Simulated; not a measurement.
Energy landscape near a LiAg structure

Computed with DFT PBE, scalar-relativistic, plane waves, PAW.

Plane waves to 420 eV, a k mesh through Γ of 12×12×12 on the computed 2-atom cell and Gaussian smearing (0.10 eV); no spin polarisation.

Reference cell:

```
CELL_PARAMETERS angstrom
3.16800 0.00000 0.00000
0.00000 3.16800 0.00000
0.00000 0.00000 3.16800
ATOMIC_POSITIONS crystal
Li 0.00000 0.00000 0.00000
Ag 0.50000 0.50000 0.50000
```

Each variant moves atoms of this cell by the vectors given, if any (Å), and then applies a symmetric strain (tensor components, Cartesian axes). The reference cell isn't relaxed at this level. Energies are per atom at zero smearing, counted from the lowest variant. Pressure is positive in compression.

1. strain (xx yy zz yz xz xy, %) 3.31 5.84 2.48 -0.82 2.00 1.04; moves: Li1 (-0.125, 0.077, 0.029); Ag2 (0.125, -0.077, -0.029)
2. strain (xx yy zz yz xz xy, %) -1.76 -3.58 -2.40 1.00 -0.27 -0.41; moves: Li1 (-0.118, -0.185, -0.120); Ag2 (0.118, 0.185, 0.120)
3. no strain; moves: Li1 (0.029, -0.028, -0.020)

```json
{"result": "A", "ΔE (meV/atom)": "67.4", "P (GPa)": "-2.35", "largest force (eV/Å)": "0.63"}
{"result": "B", "ΔE (meV/atom)": "0.0", "P (GPa)": "0.32", "largest force (eV/Å)": "0.11"}
{"result": "C", "ΔE (meV/atom)": "209.7", "P (GPa)": "8.67", "largest force (eV/Å)": "1.80"}
```

(1) Which variant gave which result?

Answers

(1) A is 1, B is 3, C is 2. The pressure falls as the cell grows: from the smallest volume to the largest the variants are 2, 3, 1.

Timing: 3 timed runs behind this (PBE single point; inputs of 2 atoms) took 53 to 78 s of wall time each, on one thread (processor not recorded). The program was a development build.
